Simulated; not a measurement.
**SiO2: a single-point run**

Aim: the field gradients at the nuclei of SiO2, from a sound single-point run.

Program: an electronic-structure code. Level of theory: DFT, PBE, plane-wave PAW, default files, scalar-relativistic. These are calculated values, not measurements.

### Step 1. The structure to begin with

It takes space group Ima2 (No. 46, orthorhombic). Conventional cell: a = 10.217 Å, b = 7.958 Å, c = 4.957 Å, α = 90.00°, β = 90.00°, γ = 90.00°. Si (site symmetry 1) has 4 O at 1.61 to 1.62 Å as nearest neighbours. O (site symmetry 1) has 2 Si at 1.62 Å as nearest neighbours. O (site symmetry m) has 2 Si at 1.62 Å as nearest neighbours. O (site symmetry 2) is surrounded by 2 Si at 1.61 Å.

As a file:

```
CELL_PARAMETERS angstrom
-5.10850 3.97895 2.47825
5.10850 -3.97895 2.47825
5.10850 3.97895 -2.47825
ATOMIC_POSITIONS crystal
Si 0.85660 0.60183 0.45843
Si 0.14340 0.39817 0.54157
Si 0.85660 0.89817 0.75477
Si 0.14340 0.10183 0.24523
O 0.87536 0.76410 0.26992
O 0.49418 0.60544 0.73008
O 0.87536 0.10544 0.61126
O 0.49418 0.26410 0.38874
O 0.96610 0.79157 0.67453
O 0.11704 0.29157 0.32547
O 0.09431 0.59431 0.50000
O 0.09431 0.09431 0.00000
```

### Step 2. The calculation

Contents of input.yaml:

```yaml
crystal:
  lattice:
    - [-5.1085, 3.97895, 2.47825]
    - [5.1085, -3.97895, 2.47825]
    - [5.1085, 3.97895, -2.47825]
  atoms:
    - { symbol: Si, position: [0.8566, 0.60183, 0.45843] }
    - { symbol: Si, position: [0.1434, 0.39817, 0.54157] }
    - { symbol: Si, position: [0.8566, 0.89817, 0.75477] }
    - { symbol: Si, position: [0.1434, 0.10183, 0.24523] }
    - { symbol: O, position: [0.87536, 0.7641, 0.26992] }
    - { symbol: O, position: [0.49418, 0.60544, 0.73008] }
    - { symbol: O, position: [0.87536, 0.10544, 0.61126] }
    - { symbol: O, position: [0.49418, 0.2641, 0.38874] }
    - { symbol: O, position: [0.9661, 0.79157, 0.67453] }
    - { symbol: O, position: [0.11704, 0.29157, 0.32547] }
    - { symbol: O, position: [0.09431, 0.59431, 0.5] }
    - { symbol: O, position: [0.09431, 0.09431, 0.0] }
kpoints:
  mp_grid: { grid: [5, 5, 5] }
scf:
  occupations: { method: fermi_dirac, width: 0.02 }
  max_iter: 50
hamiltonian:
  xc: pbe
  pseudopotentials: { kind: paw }
output:
  forces: true
  stress: true
  populations: true
  efg: { quadrupole_moments_barn: { O: -0.02558 }, contact_densities: true }
basis:
  ecutwfc: 30
```

Command:

```
$ dft run input.yaml --threads 1 --pin off --max-ram 2560MiB --backend cpu --events-out ev --progress --plain --runs-dir out
```

What happens when this is run?

This run ends as converged, with warnings (cutoff below recommended). It gives a pressure of -214 GPa and a largest force of 51.5 eV/Å, which is large.

Look at the input: basis.ecutwfc is 30. The basis cutoff is far too low: the plane waves can't represent the orbitals near the cores. The potentials' recommended cutoff is 420 eV.

The test: delete basis.ecutwfc (the default then holds).

Time and hardware: of two timed runs behind this (inputs of 12 atoms), the shorter needed 2.4 s of wall time and the longer 27 s, on one thread of Arm Neoverse V2. The hosts were shared with other jobs. The program was a development build.
